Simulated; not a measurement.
**A trial form of CdO2**

Method: DFT PBE, scalar-relativistic, plane waves, PAW. Cutoff 420 eV, Gaussian smearing, Γ-centred meshes. Cell and atoms relax first on a coarse mesh and then on a finer one. In between, the cell is made exact in the group found at 0.06 Å. In metals the finer mesh still leaves noise of several meV/atom or more. The steps can't lower the symmetry of their start. Collinear spin is switched on along the way, since trial moments persisted in a coarse test.

Recipe of this trial structure of CdO2: random cell by space group and Wyckoff sites (P3m1, No. 156). The dimensions are guesses.

```cif
data_structure
_symmetry_space_group_name_H-M 'P 1'
_symmetry_Int_Tables_number 1
_cell_length_a 2.7273
_cell_length_b 2.7273
_cell_length_c 6.9153
_cell_angle_alpha 90.000
_cell_angle_beta 90.000
_cell_angle_gamma 120.000
_cell_volume 44.55
loop_
_atom_site_label
_atom_site_type_symbol
_atom_site_fract_x
_atom_site_fract_y
_atom_site_fract_z
_atom_site_occupancy
Cd1 Cd 0.33333 0.66667 0.02532 1
O1 O 0.00000 0.00000 0.69678 1
O2 O 0.66667 0.33333 0.54899 1
```

The zero of energy is the elements' standard structures at the same level (O₂ as a molecule); no fitted shifts are applied.

Problem. Describe the relaxed structure.

Solution. The symmetry goes from P3m1 (No. 156) to P-3m1 (No. 164). The volume per atom shrinks by 5.5 %, from 14.8 to 14.0 Å³. The shortest distance goes from 1.88 Å (O–O) to 2.23 Å (Cd–O). The energy falls by about 1.3 eV/atom (the start's value is from the coarse mesh). The end is written in a standard setting, so origin, axes and order of atoms can differ from the start's. Conventional cell: a = 3.471 Å, c = 4.036 Å. Around Cd lie 6 O at 2.23 Å; O has 3 Cd at 2.23 Å.

```
Cd O
1.0
     3.47056    0.00000    0.00000
    -1.73528    3.00559    0.00000
     0.00000    0.00000    4.03579
Cd O
1 2
Direct
  0.00000 0.00000 0.00000
  0.66667 0.33333 0.75481
  0.33333 0.66667 0.24519
```

Problem. How does it come out in energy, and is it a metal?

Solution. The formation energy is 0.00 eV/atom and the gap on the 18×18×12 mesh of the 3-atom cell is 0 eV (a metal). The net moment per atom is 0.67 μB and the moment by site is Cd 0.2; O 0.9 (×2) μB.

The formation energy is too near zero to say whether this cell lies below the elements.

The last run used collinear spin and Gaussian smearing of 0.10 eV. For metals, differences of a few meV/atom aren't resolved. Weakly bound directions are ill-defined at this level, which has no dispersion term. Another magnetic order may lie lower. A structure relaxed within its symmetry needn't be a true minimum. In all, the 3 runs took 5.9 min on 1 thread of AMD EPYC (Zen 3), with other jobs on the host. Another cell of CdO2 relaxed alike but without spin, in Pa-3 (a Materials Project cell), lies 0.52 eV/atom lower, so this cell isn't the stable form at this level. Site moments count only spheres around the atoms; the net moment includes the space between them.
